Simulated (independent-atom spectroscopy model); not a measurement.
KErS₂: microprobe k-ratios

Material: KErS₂, density 4.462 g/cm³ (from a cell in the Crystallography Open Database). k-ratios are calculated against notional pure-element standards by Monte Carlo with 8000 tracks; absorption is included, secondary fluorescence is not, and H to Be give no line.

Input settings:

```yaml
task: "epma"
elements: ["K", "Er", "S"]
counts: [1, 1, 2]
density: 4.462   # g/cm^3
beam_energy: 15.0   # keV
take_off_angle: 40   # deg
```

Beam 15 keV at normal incidence, take-off angle 40°.

```
 line  mass share (%)  k-ratio  k / mass fraction  escaping fraction  mean depth (nm)
 K Kα            14.5    0.137               0.95               0.79              360
Er Lα            61.8    0.527               0.85               0.97              270
 S Kα            23.7    0.193               0.81               0.64              380
```

Run: 0.50 s of CPU time on 1 thread of Intel(R) Xeon(R) Processor @ 2.60GHz (shared host), peak memory 0.87 GiB. The time includes the standards where they had not yet been cached.
